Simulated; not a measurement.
**CdTe: tests of the settings**

The task here is to estimate one member of a computed series from the others.

Method: DFT PBE, scalar-relativistic, plane waves, PAW.

## The starting structure

Symmetry: P3_121, No. 152, trigonal system. Conventional cell: a = 4.625 Å, b = 4.625 Å, c = 10.500 Å, α = 90.00°, β = 90.00°, γ = 120.00°. Around Cd (site symmetry 2) lie 4 Te at 2.89 to 2.91 Å. Te (site symmetry 2) has 4 Cd at 2.89 to 2.91 Å as nearest neighbours.

As a file:

```cif
data_structure
_symmetry_space_group_name_H-M 'P 1'
_symmetry_Int_Tables_number 1
_cell_length_a 4.6247
_cell_length_b 4.6247
_cell_length_c 10.5000
_cell_angle_alpha 90.000
_cell_angle_beta 90.000
_cell_angle_gamma 120.000
_cell_volume 194.48
loop_
_atom_site_label
_atom_site_type_symbol
_atom_site_fract_x
_atom_site_fract_y
_atom_site_fract_z
_atom_site_occupancy
Cd1 Cd 0.00000 0.49363 0.66667 1
Cd2 Cd 0.50637 0.50637 0.00000 1
Cd3 Cd 0.49363 0.00000 0.33333 1
Te1 Te 0.00000 0.49712 0.16667 1
Te2 Te 0.50288 0.50288 0.50000 1
Te3 Te 0.49712 0.00000 0.83333 1
```

The structure comes from the Materials Project (structure only); it is used as listed.

## The base input

File input.yaml:

```yaml
crystal:
  lattice:
    - [4.6246684451, 0.0, 0.0]
    - [-2.3123342226, 4.0050803575, 0.0]
    - [0.0, 0.0, 10.499976]
  atoms:
    - { symbol: Cd, position: [0.0, 0.493627, 0.66666667] }
    - { symbol: Cd, position: [0.506373, 0.506373, 0.0] }
    - { symbol: Cd, position: [0.493627, 0.0, 0.33333333] }
    - { symbol: Te, position: [0.0, 0.497123, 0.16666667] }
    - { symbol: Te, position: [0.502877, 0.502877, 0.5] }
    - { symbol: Te, position: [0.497123, 0.0, 0.83333333] }
basis:
  ecutwfc: 420
kpoints:
  mp_grid: { grid: [12, 12, 4] }
hamiltonian:
  xc: pbe
scf:
  occupations: { method: gaussian, width: 0.1 }
output:
  forces: true
  stress: true
  eigenvalues: true
  populations: true
  write_density: true
  write_potential: true
  elf: true
  volumetric_format: npy
```

It was run beforehand and gave: -7617.5625 eV/atom at zero smearing, pressure -0.19 GPa, largest force 0.004 eV/Å, no gap on the mesh, in 7 SCF cycles and 78 s.

The first run:

File input.yaml:

```yaml
crystal:
  lattice:
    - [4.6246684451, 0.0, 0.0]
    - [-2.3123342226, 4.0050803575, 0.0]
    - [0.0, 0.0, 10.499976]
  atoms:
    - { symbol: Cd, position: [0.0, 0.493627, 0.6666666667] }
    - { symbol: Cd, position: [0.506373, 0.506373, 0.0] }
    - { symbol: Cd, position: [0.493627, 0.0, 0.3333333333] }
    - { symbol: Te, position: [0.0, 0.497123, 0.1666666667] }
    - { symbol: Te, position: [0.502877, 0.502877, 0.5] }
    - { symbol: Te, position: [0.497123, 0.0, 0.8333333333] }
basis:
  ecutwfc: 420
kpoints:
  mp_grid: { grid: [1, 1, 1] }
hamiltonian:
  xc: pbe
scf:
  occupations: { method: gaussian, width: 0.1 }
output:
  forces: true
  stress: true
  eigenvalues: true
```

Started as:

```bash
dft run input.yaml --threads 1 --pin off --max-ram 2560MiB --backend cpu --events-out ev --progress --plain --runs-dir out
```

Steps of the session up to this table: K-point mesh: 1×1×1; K-point mesh set to 3×3×1; K-point mesh: 3×3×2; K-point mesh: 6×6×2; K-point mesh: 6×6×4; K-point mesh: 12×12×6; K-point mesh: 18×18×6; K-point mesh set to 18×18×8.

One table of the session follows, with a row left open; its other results are not shown here.

It belongs to the step «What the k-point mesh changes». 

| mesh | ΔE (meV/atom) | pressure (GPa) | largest change of a force component (eV/Å) |
| --- | --- | --- | --- |
| 1×1×1 | 2275 | 16.12 | 0.048 |
| 3×3×1 | 67.5 | 0.25 | 0.005 |
| 3×3×2 | 42.2 | 0.15 | 0.002 |
| 6×6×2 | 5.42 | -0.15 | 0.000 |
| 6×6×4 | ? | ? | ? |
| 12×12×4 | 0.14 | -0.19 | 0.000 |
| 12×12×6 | 0.03 | -0.19 | 0.000 |
| 18×18×6 | 0.02 | -0.19 | 0.000 |
| 18×18×8 | 0.00 | -0.19 | 0.000 |

**Question.** Estimate the row for 6×6×4.

**Answer.** ΔE (meV/atom): 1.13; pressure (GPa): -0.18; largest change of a force component (eV/Å): 0.000. In the column «ΔE (meV/atom)» it lies between 12×12×4 (0.14) and 6×6×2 (5.42).

Time and hardware: 9 of the runs behind this (PBE single point; inputs of 6 atoms) took 2.1 s to 3.3 min of wall time each (median 18 s), on one thread of Intel Xeon Platinum 8259CL (Skylake/Cascade Lake). The hosts were shared with other jobs. The program was a development build.
